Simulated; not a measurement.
A 12-atom cell of H4NF (P6_3mc) from a materials database, relaxed with r2SCAN+rVV10 in a plane-wave code: space group P6_3mc (No. 186), hexagonal; a = 4.413 Å, c = 7.135 Å in the conventional setting, 10.03 Å³ an atom. H is surrounded by 1 N at 1.04 Å and 1 F at 1.65 Å; N is surrounded by 4 H at 1.04 Å; F is surrounded by 4 H at 1.65 Å. The primitive cell holds 12 atoms in 120.34 Å³. Calculated for a static, non-magnetic cell.

Computed values: HSE06 (6×6×2) gives a least gap of 7.85 eV and a least direct gap of 8.13 eV. r2SCAN's ε∞ is 1.75.

Task: What is the density?

Result: The cell holds 8 H, 2 N, 2 F: M = 8×1.008 + 2×14.007 + 2×18.998 = 74.07 u in V = 120.34 Å³. ρ = 1.66054 × M/V = 1.66054 × 74.07/120.34 = 1.022 g/cm³, for the static r2SCAN+rVV10 lattice.

Task: At what wavelength does absorption set in by HSE06, excitons left aside?

Result: λ = 1239.84 eV nm/E: 158 nm for the least gap, where it needs phonons and is weak, and 153 nm for direct transitions. That lies in the ultraviolet, so by this gap the crystal is transparent to visible light.

Task: What refractive index and reflectivity at normal incidence follow, below the gap and above the phonons?

Result: n = √1.75 = 1.323; R = ((n − 1)/(n + 1))² = (0.323/2.323)² = 1.9 % a face.

The meshes of the hybrids are coarse, so their gaps aren't converged to the digits shown.

For a response run the program warns that the ground state's bands aren't all converged, so ε∞ carries an extra error.

Timing: 5 timed runs behind this (inputs of 12 atoms) took 5.4 to 28 s of wall time each (median 12 s), on one NVIDIA H100 GPU, with 2 threads of AMD EPYC 7R13 (Zen 3). Among them: r2SCAN+rVV10 relaxation, 10 s; HSE06 single point, 28 s. Each time covers all that its run computed. The hosts were shared with other jobs. The program was a development build.
